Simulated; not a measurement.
# LDA, PBE, PBEsol and r²SCAN on YRh

```xyz
2
Lattice="3.4070 0.0000 0.0000 0.0000 3.4070 0.0000 0.0000 0.0000 3.4070" Properties=species:S:1:pos:R:3 pbc="T T T"
Y     1.7035    1.7035    1.7035
Rh    0.0000    0.0000    0.0000
```

Atoms are numbered in the order listed.

The cell is COD entry 2310893, as deposited and not checked against the literature; nothing was relaxed.

One fixed cell is solved with several functionals by LAPW (all electrons), scalar-relativistically. A positive pressure means that the functional wants a larger cell.

Sampling and basis: a Γ-centred 11×11×11 k mesh, Fermi–Dirac smearing of 0.05 eV, basis error target 1 meV/atom, no spin polarisation.

```tsv
setting	P (GPa)	lowest level at Γ above −25 eV, from the valence-band top or, without a gap, the Fermi level (eV)
PBE	2.66	-21.98
LDA	-5.91	-21.85
PBEsol	-2.46	-21.86
r²SCAN	?	?
```

Task: What belongs in the row "r²SCAN", column "lowest level at Γ above −25 eV, from the valence-band top or, without a gap, the Fermi level (eV)"?

Result: -22.93.

Task: Give the missing entry: row "r²SCAN", column "P (GPa)".

Result: 0.95.

Run times: 4 timed runs behind this (inputs of 2 atoms) took 20 to 31 s of wall time each, on one thread of Arm Neoverse V1 or Arm Neoverse V2. Launch command: `dft run input.yaml --threads 1 --pin off --max-ram 2048MiB --backend cpu --events-out ev --progress --plain --runs-dir out`. The hosts were shared with other jobs. The program was a development build.
